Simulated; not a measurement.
# In2Pt (Damiaoite): single point with PBE

In2Pt (Damiaoite):

```
CELL_PARAMETERS angstrom
0.00000 3.18200 3.18200
3.18200 0.00000 3.18200
3.18200 3.18200 0.00000
ATOMIC_POSITIONS crystal
Pt 0.00000 0.00000 0.00000
In 0.75000 0.75000 0.75000
In 0.25000 0.25000 0.25000
```

```
Program             : unnamed code
Task                : single point
Functional          : PBE
Potentials or basis : built-in PAW
Cutoff              : 420 eV (not typed: the program's choice for these potentials)
k mesh              : 7 × 7 × 7
Occupations         : fermi-dirac, width 0.05 eV
Spin                : no spin polarisation
```

The pressure is 5.6 GPa and the band gap on the k mesh is none (metal or under the smearing width).

Levels at points of the mesh, in eV from the Fermi level:
```csv
k point,band 18,band 19,band 20,band 21,band 22,band 23,band 24,band 25,band 26,band 27
"(0.00, 0.00, 0.00)",-4.25,-2.88,-2.88,1.07,4.46,4.46,4.46,4.77,4.77,4.77
```

It took 1.5 s on 2 threads of Intel(R) Xeon(R) Platinum 8375C CPU @ 2.90GHz (Ice Lake), with other jobs on the host, peak memory 0.39 GiB.

Spin-orbit coupling is left out, which matters for the levels of Pt.
